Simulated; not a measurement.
**Polymorphs of CoAs3**

All numbers below come from DFT PBE, scalar-relativistic, plane waves, PAW. Settings: cutoff 420 eV, Γ-centred meshes no coarser than 0.19 Å⁻¹ for metals and 0.3 Å⁻¹ for insulators (2π included), Gaussian smearing.

These are static lattice energies at zero pressure. The comparison covers the computed candidates alone. The k mesh leaves about 4 meV/atom of noise in metals. Magnetic atoms first started from parallel or listed moments, and other orders weren't tried. A dash marks a run without spin. The functional can misorder magnetic and non-magnetic phases.

```csv
#,started from,space group,atoms,V (Å³/atom),ΔE (meV/atom),gap on mesh (eV),net m per atom / largest site m (μB)
1,database cell,Im-3 (No. 204),16,17.6,0,0.00,-
2,BiF3 (D0_3) type,Fm-3m (No. 225),4,16.3,803,0.00,0.19 / 0.86
3,A15 type,Pm-3n (No. 223),8,16.7,821,0.00,-
4,Cu3Au (L1_2) type,Pm-3m (No. 221),4,16.6,840,0.00,0.00 / 0.00
5,ReO3 type,Pm-3m (No. 221),4,23.9,881,0.00,-
```

The lowest structure: Space group Im-3 (No. 204), cubic, a = 8.263 Å. Co is coordinated by 6 As at 2.34 Å; around As lie 2 Co at 2.34 Å and 2 As at 2.51–2.62 Å. Its energy against the elements is -0.30 eV/atom. Energies over the elements count from the lowest elemental structures computed at the same level, with no empirical corrections.

Space group Im-3 (No. 204). a = 8.263 Å, b = 8.263 Å, c = 8.263 Å, α = 90.00°, β = 90.00°, γ = 90.00°
```json
{"atom": "Co", "site": "8c", "symmetry": ".-3.", "x": "0.7500", "y": "0.2500", "z": "0.2500"}
{"atom": "As", "site": "24g", "symmetry": "m..", "x": "0.0000", "y": "0.1518", "z": "0.3413"}
```

The second: Space group Fm-3m (No. 225), cubic, a = 6.385 Å. Co has 8 As at 2.76 Å and 6 As at 3.19 Å; As on Wyckoff site b (1 atom of the primitive cell) is coordinated by 8 As at 2.76 Å and 6 Co at 3.19 Å; As on Wyckoff site c (2 atoms of the primitive cell) has 4 As at 2.76 Å, 4 Co at 2.76 Å and 6 As at 3.19 Å.

Timing: 10 of the runs behind this (inputs of 2 to 16 atoms) took 3.1 s to 22 min of wall time each (median 84 s), on 1 to 4 threads of Arm Neoverse V1 or Intel Xeon 6975P-C (Granite Rapids), where recorded. Launch command of the longest: `dft run input.yaml --threads 1 --pin off --max-ram 2560MiB --backend cpu --events-out ev --progress --plain --runs-dir out`. Some hosts were shared, so the times are rough. The program was a development build.
